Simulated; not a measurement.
Zone-centre phonons of YC2 at 10 GPa: input and output

The calculation used DFT PBEsol, scalar-relativistic, plane waves, PAW.

Launched with:
```bash
dft run input.yaml --threads 1 --pin off --max-ram 3072MiB --backend cpu --events-out ev --progress --plain --runs-dir out
```

Input (bare energies are in eV):
```yaml
crystal:
  lattice:
    - [-1.7611911011, 1.7611911011, 3.0298722958]
    - [1.7611911011, -1.7611911011, 3.0298722958]
    - [1.7611911011, 1.7611911011, -3.0298722958]
  atoms:
    - { symbol: "Y", position: [0.0, 0.0, 0.0] }
    - { symbol: C, position: [0.3930615463, 0.3930615463, 0.0] }
    - { symbol: C, position: [0.6069384537, 0.6069384537, 0.0] }
basis:
  ecutwfc: 420
kpoints:
  mp_grid: { grid: [16, 16, 16] }
hamiltonian:
  xc: pbesol
scf:
  occupations: { method: fermi_dirac, width: 0.15 }
output:
  eigenvalues: true
phonons:
  method: dfpt
  eigenvectors: true
```

Results section of the output:
```
--- Phonons (Γ-DFPT): 4 representative perturbations + reference, on 621 of 4096 k-points (Σ response iterations 12) ---
  k mesh reduced under 4 symmetry operations, with k and −k counted as one. Each operation leaves every solved displacement unchanged or reverses it
  ASR residual: 1.827e-4 → 0.000e0 eV/Å²; symmetrization residual: 1.090e-6 eV/Å²
  ASR residual per site (eV/Å²): 1.48e-4 1.83e-4 1.83e-4
  Γ frequencies (cm⁻¹): 0.00 0.00 0.00 386.29 386.29 440.82 484.55 484.55 1667.17
  non-analytic LO–TO correction: not included (Born effective charges unavailable; polar crystals: no LO–TO splitting at Γ)
```

It took 2.4 min on 1 thread of Arm Neoverse V2, on a shared host, peak memory 1.2 GiB.

In a metal, frequencies and elastic constants depend on the k mesh and the smearing, soft modes and shear constants most. Other phases may be more stable at this pressure.